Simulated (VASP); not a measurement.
The system is TaSe2.

```
Ta Se
1.0
     3.50985    0.00000    0.00000
    -1.75492    3.03962    0.00000
     0.00000    0.00000    6.59960
Ta Se
1 2
Direct
  0.00000 0.00000 0.00000
  0.33333 0.66667 0.24661
  0.66667 0.33333 0.75339
```

The cell is a database's computed one.

- Program: VASP 6.6.1
- Task: relaxation of cell and atoms
- Functional: PBE
- Potentials or basis: VASP PAW PBE potentials, release 64 (Ta, Se)
- Cutoff: 580 eV
- k mesh: 9 × 9 × 4
- Occupations: fermi-dirac, width 0.05 eV
- Spin: no spin polarisation

At the start: pressure 0.9 GPa; volume 23.47 Å³/atom.

Question: How do energy, volume and symmetry change on relaxing?

Answer: Over 16 steps the energy falls by 3.6 meV/atom and the volume is 23.89 Å³/atom (+1.8 %); space group P-3m1 (No. 164, to 0.05 Å).

Step by step:
| step | energy change (eV) | largest force (eV/Å) | pressure (GPa) | volume (Å³) |
| --- | --- | --- | --- | --- |
| 1 | 0.0000 | 0.2699 | 0.92 | 70.41 |
| 2 | 0.0002 | 0.2919 | -2.01 | 71.79 |
| 3 | -0.0061 | 0.0138 | -0.57 | 71.09 |
| 4 | -0.0095 | 0.0207 | -0.14 | 70.61 |
| 5 | -0.0098 | 0.0221 | 0.03 | 70.41 |
| 6 | -0.0098 | 0.0222 | 0.04 | 70.40 |
| 7 | -0.0099 | 0.0250 | 0.03 | 70.46 |
| 8 | -0.0101 | 0.0333 | -0.04 | 70.62 |
| 9 | -0.0103 | 0.0496 | -0.15 | 70.94 |
| 10 | -0.0104 | 0.0814 | -0.38 | 71.60 |
| 11 | -0.0105 | 0.0697 | -0.30 | 71.37 |
| 12 | -0.0105 | 0.0687 | -0.29 | 71.37 |
| 13 | -0.0105 | 0.0653 | -0.27 | 71.39 |
| 14 | -0.0106 | 0.0588 | -0.24 | 71.43 |
| 15 | -0.0108 | 0.0457 | -0.17 | 71.52 |
| 16 | -0.0109 | 0.0194 | -0.02 | 71.68 |

Final structure:
```yaml
crystal:
  lattice:
    - [3.48202, 0.00000, 0.00000]
    - [-1.74101, 3.01552, 0.00000]
    - [0.00000, 0.00000, 6.82666]
  atoms:
    - { symbol: Ta, position: [0.00000, 0.00000, 0.00000] }
    - { symbol: Se, position: [0.33333, 0.66667, 0.24365] }
    - { symbol: Se, position: [0.66667, 0.33333, 0.75635] }
```

Caveat: this functional lacks dispersion, which binds the layers, so the pressure and a relaxed spacing across them are unreliable.

Timing: the PBE cell relaxation behind this (3 atoms in its input) took 6.6 min on one MPI rank of Intel Xeon Platinum 8259CL (Skylake/Cascade Lake). Command: `mpirun -np 1 vasp_std > vasp.out`. The host was shared, so the time is rough.
